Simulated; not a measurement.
NaTiS2:

```
Ti S Na
1.0
     1.73450    1.00141    6.86000
    -1.73450    1.00141    6.86000
     0.00000   -2.00283    6.86000
Ti S Na
1 2 1
Cartesian
  0.0000 0.0000 0.0000
  0.0000 0.0000 14.9411
  0.0000 0.0000 5.6389
  0.0000 0.0000 10.2900
```

Base run:

| Property | Result |
| --- | --- |
| Program | unnamed code |
| Functional | PBE |
| Potentials or basis | built-in PAW |
| Cutoff | 420 eV (not typed: the program's choice for these potentials) |
| k mesh | 9 × 9 × 9 |
| Occupations | gaussian, width 0.05 eV |
| Spin | no spin polarisation |

Its results: band gap on the k mesh none (metal or under the smearing width); pressure 11.8 GPa; largest force 3.314 eV/Å.

Q: The run is repeated on the same cell with these changes: functional from PBE to LDA; occupations from gaussian, width 0.05 eV to gaussian, width 0.1 eV. What comes out?

A: Band gap on the k mesh none (metal or under the smearing width); pressure 5.7 GPa; largest force 2.818 eV/Å.

Caveats: forces of over 1 eV/Å show positions far from the minimum, so gaps and moduli don't describe the material at rest; the PAW data sets come from PBE, with cores solved anew for the run's functional, which leaves a small shift of forces and pressure (some runs).

Wall time of the runs with 4 atoms in the input: PBE single point, 8.6 s; LDA single point, 8.8 s. They ran on one thread of Intel Xeon at 2.3 GHz. Launch command: `dft run input.yaml --threads 1 --pin off --max-ram 3584MiB --backend cpu --events-out ev --progress --plain --runs-dir out`. Each time covers all that its run computed. The hosts were shared with other jobs. The program was a development build.
